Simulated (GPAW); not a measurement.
Wanted: an ASE script for a GPAW 26.7.0 run.

```
Task                      : band structure
Functional                : LDA
Potentials or basis       : the program's PAW data sets (release 1.2.1) made for this functional
Cutoff                    : 600 eV
Basis                     : pw
k mesh                    : 5 × 5 × 3
Occupations               : fermi-dirac, width 0.05 eV
Spin                      : spin-orbit coupling, no magnetisation
Maxiter                   : 150
Band path                 : GMKGALHA,LM,KH
Band points               : 60
spin axis theta (degrees) : 0
spin axis phi (degrees)   : 0
```

The structure of InAs lies in InAs.cif:

```cif
data_InAs
_cell_length_a 4.31139970
_cell_length_b 4.31139970
_cell_length_c 7.08878558
_cell_angle_alpha 90.00000000
_cell_angle_beta 90.00000000
_cell_angle_gamma 120.00000000
_space_group_name_H-M_alt 'P6_3mc'
_space_group_name_Hall 'P 6c -2c'
_space_group_IT_number 186
loop_
_space_group_symop_operation_xyz
'x,y,z'
'x-y,x,z+1/2'
'-y,x-y,z'
'-x,-y,z+1/2'
'-x+y,-x,z'
'y,-x+y,z+1/2'
'y,x,z+1/2'
'x,x-y,z'
'x-y,-y,z+1/2'
'-y,-x,z'
'-x,-x+y,z+1/2'
'-x+y,y,z'
loop_
_atom_site_label
_atom_site_type_symbol
_atom_site_symmetry_multiplicity
_atom_site_Wyckoff_symbol
_atom_site_fract_x
_atom_site_fract_y
_atom_site_fract_z
_atom_site_occupancy
In1 In 2 b 0.3333333333 0.6666666667 0.0005881400 1
As1 As 2 b 0.3333333333 0.6666666667 0.3749118600 1
```

Measurements of this composition are mostly on another form, of space group No. 216.

The input as run:

run.py

```python
import numpy as np
from ase.dft.bandgap import bandgap
from ase.io import read, write
from ase.units import GPa
from gpaw import GPAW, PW
from gpaw.spinorbit import soc_eigenstates

atoms = read('InAs.cif')

calc = GPAW(mode=PW(600),
            xc='LDA',
            kpts={'size': (5, 5, 3), 'gamma': True},
            occupations={'name': 'fermi-dirac', 'width': 0.05},
            nbands=31,
            convergence={'density': 1e-05, 'energy': 1e-05},
            maxiter=150,
            txt='gpaw.txt')
atoms.calc = calc
energy = atoms.get_potential_energy()
forces = atoms.get_forces()
stress = atoms.get_stress()
calc.write('gs.gpw')
write('result.traj', atoms)
print(f'Energy: {energy:.6f} eV')
print('Forces (eV/A):')
print(forces.round(4))
print('Stress (GPa):', (stress / GPa).round(3))
print('Fermi level:', round(calc.get_fermi_level(), 4), 'eV')
print(f'Gap: {bandgap(calc)[0]:.4f} eV, direct: {bandgap(calc, direct=True)[0]:.4f} eV')

path = atoms.cell.bandpath('GMKGALHA,LM,KH', npoints=60, eps=1e-4)
bs_calc = calc.fixed_density(kpts=path, symmetry='off', nbands=52,
                             convergence={'bands': 'CBM+6.0', 'eigenstates': 1e-6}, txt='bands.txt')
bs = bs_calc.band_structure()
bs.write('bs.json')
print(f'Gap on the path: {bandgap(bs_calc)[0]:.4f} eV')

soc = soc_eigenstates(bs_calc, theta=0, phi=0)
np.savetxt('soc_bands.dat', soc.eigenvalues(), fmt='%.4f')
mesh = soc_eigenstates('gs.gpw', theta=0, phi=0)
np.savetxt('soc_mesh.dat', mesh.eigenvalues(), fmt='%.4f')
print('Fermi level with spin-orbit coupling:', round(mesh.fermi_level, 4), 'eV')
```

Potentials or basis: the program's PAW data sets (release 1.2.1) made for this functional, pw.

Launch:

```sh
$ OMP_NUM_THREADS=1 python run.py
```

It gave:

```json
{
 "Pressure": "-2.4 GPa",
 "Largest force": "0.013 eV/Å",
 "Band gap on the k mesh": "0.06 eV, direct",
 "Band gap along the path": "0.05 eV, indirect (least direct gap 0.06 eV)"
}
```

Caveat: spin-orbit coupling was added after a scalar SCF, so levels and gaps hold it while energy, forces, pressure and moments don't; this program's spin-orbit splittings come out too wide for heavy elements.

Run time: 2.4 min on 1 thread of Arm Neoverse V1, on a shared host, peak memory 0.51 GiB.
